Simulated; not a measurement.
Crystal: PrAg.

```
Pr Ag
1.0
     3.78000    0.00000    0.00000
     0.00000    3.78000    0.00000
     0.00000    0.00000    3.78000
Pr Ag
1 1
Direct
  0.50000 0.50000 0.50000
  0.00000 0.00000 0.00000
```

Alike in all runs: program unnamed; functional PBE; potentials or basis built-in PAW; cutoff 420 eV (not typed: the program's choice for these potentials); k mesh 7 × 7 × 7; occupations fermi-dirac, width 0.05 eV.

The same cell was started in several ways:

```tsv
start	free energy over the lowest (meV/atom)	net moment (μB)	site or absolute moments (μB)	gap
no spin polarisation	416.4	-	-	none (metal or under the smearing width)
collinear spin, ferromagnetic start of up to 2 μB	0.0	2.60	Pr +2.36; Ag +0.04	none (metal or under the smearing width)
collinear spin, random start of up to 1.8 μB	0.0	-2.60	Pr -2.36; Ag -0.04	none (metal or under the smearing width)
```

Allowing spin polarisation gains 416 meV/atom. A still lower state may exist.

Caveats: without U or exact exchange the f levels are misplaced, which can close gaps and shift moments and volumes; the magnetic or orbital state may not be the lowest (some runs); spin-orbit coupling is left out, which moves the levels of the heavy elements (some runs).

Cost: 3 timed runs behind this (PBE single point; inputs of 2 atoms) took 1 s to 1.7 min of wall time each, on 2 threads of Arm Neoverse V1. Launch command: `dft run input.yaml --threads 2 --pin off --max-ram 5632MiB --backend cpu --events-out ev --progress --plain --runs-dir out`. The hosts were shared, so the times are rough. The program was a development build.
